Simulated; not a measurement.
Runs of the program on CsCdF3. The structure is cubic, space group Pm-3m (No. 221). Conventional cell: a = 4.487 Å, b = 4.487 Å, c = 4.487 Å, α = 90.00°, β = 90.00°, γ = 90.00°. Cs (site symmetry m-3m) has 12 F at 3.17 Å as nearest neighbours. Cd (site symmetry m-3m) has 6 F at 2.24 Å as nearest neighbours. Around F (site symmetry 4/mmm) lie 2 Cd at 2.24 Å. The cell is a database's computed one.

```csv
task,level,cell,cutoff (eV),points for each segment of the path,gap on the mesh (eV),pressure (GPa),relaxed volume (Å³/atom)
relaxation of cell and atoms,PBEsol,relaxed,420,-,(a),0.0,17.77
band structure,PBEsol,as given,420,14,3.20,-1.0,-
band structure,LDA,as given,420,14,3.07,(c),-
relaxation of cell and atoms,LDA,relaxed,420,-,3.21,0.0,16.81
band structure,r2SCAN,as given,500,14,4.13,(b),-
```

Alike in all rows: potentials or basis built-in PAW; no spin polarisation; k mesh 6 × 6 × 6; smearing fermi-dirac 0.05 eV.

Fill in the values left out.

(a) 3.23; (b) -0.4; (c) -4.6.

Caveats: spin-orbit coupling is left out, which moves the levels of the heavy elements; the PAW data sets come from PBE, with cores solved anew for the run's functional, which leaves a small shift of forces and pressure; the plane-wave basis is chosen anew once the cell has moved, so the energies of steps on either side of that aren't comparable (some runs).

A k mesh can miss the band edges, and the runs leave out spin-orbit coupling on Cd, Cs.

Runs at the PBE level aren't shown here.

Wall times with 5 atoms in the input: PBEsol cell relaxation, 6.4 s; PBEsol band structure, 7.3 s; LDA band structure, 8.7 s; LDA cell relaxation, 13 s; r2SCAN band structure, 14 s. They ran on 2 threads of Arm Neoverse V1. Launch command: `dft run input.yaml --threads 2 --pin off --max-ram 5632MiB --backend cpu --events-out ev --progress --plain --runs-dir out`. This isn't a like-for-like benchmark. The hosts were shared with other jobs. The program was a development build.
